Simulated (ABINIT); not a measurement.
Set up this calculation in ABINIT 10.8.3 (patched build), as the native input.

```
Task                                            : band structure
Functional                                      : RPBE
Potentials or basis                             : JTH PAW PBE v2.0
Cutoff                                          : 544 eV
k mesh                                          : 7 × 7 × 7
Occupations                                     : fermi-dirac, width 0.05 eV
Spin                                            : no spin polarisation
Fine-grid cutoff                                : 1088.46 eV
Exchange and correlation inside the PAW spheres : full angular mesh (pawxcdev 0, this build's default; the released program takes 1)
```

Crystal: LaTe.

```
CELL_PARAMETERS angstrom
0.00000 3.21800 3.21800
3.21800 0.00000 3.21800
3.21800 3.21800 0.00000
ATOMIC_POSITIONS crystal
La 0.00000 0.00000 0.00000
Te 0.50000 0.50000 0.50000
```

These files were run (other wordings do the same):

run.abi

```
# Datasets: ground state, then fixed potential
ndtset 2

# Pseudopotentials
pp_dirpath "./"
pseudos "La.GGA_PBE-JTH.xml, Te.GGA_PBE-JTH.xml"

# Structure
acell 3*1.0
rprim
     0.0000000000     6.0811386690     6.0811386690
     6.0811386690     0.0000000000     6.0811386690
     6.0811386690     6.0811386690     0.0000000000
ntypat 2
znucl 57 52
natom 2
typat 1 2
xred
     0.0000000000     0.0000000000     0.0000000000
     0.5000000000     0.5000000000     0.5000000000

# Plane-wave basis
ecut 20.0
pawecutdg 40.0

# Exchange and correlation
ixc 15

# Bands and occupations
occopt 3
tsmear 0.00183747

# SCF cycle
nstep 100

# Output
iomode 3
prtwf 0
prteig 0
prtebands 0
enunit 1
prtden1 1

# Dataset 1
kptopt1 1
ngkpt1 7 7 7
nshiftk1 1
shiftk1 0.0 0.0 0.0
nband1 16
tolvrs1 1.0e-9

# Dataset 2: bands along G-X-W-K-G-L-U-W-L-K
iscf2 -2
getden2 1
nband2 22
nbdbuf2 4
tolwfr2 1.0e-11
kptopt2 -9
ndivsm2 5
prteig2 1
prtvol2 -3
kptbounds2
     0.0000000000     0.0000000000     0.0000000000
     0.5000000000     0.0000000000     0.5000000000
     0.5000000000     0.2500000000     0.7500000000
     0.3750000000     0.3750000000     0.7500000000
     0.0000000000     0.0000000000     0.0000000000
     0.5000000000     0.5000000000     0.5000000000
     0.6250000000     0.2500000000     0.6250000000
     0.5000000000     0.2500000000     0.7500000000
     0.5000000000     0.5000000000     0.5000000000
     0.3750000000     0.3750000000     0.7500000000
```

Potentials or basis: JTH PAW PBE v2.0.

The run is started by

```sh
$ abinit run.abi > log 2>&1
```

It gave:

| Quantity | Value |
| --- | --- |
| Pressure | 2.9 GPa |
| Band gap on the k mesh | none (metal or under the smearing width) |
| Valence electrons inside the program's atomic spheres | La 7.94; Te 3.22 |

Caveat: the PAW data sets were made with another functional, which shifts forces and pressure a little; spin-orbit coupling is left out, which moves the levels of the heavy elements.

It took 71 s on 1 thread of Arm Neoverse V2, on a shared host, peak memory 0.17 GiB.
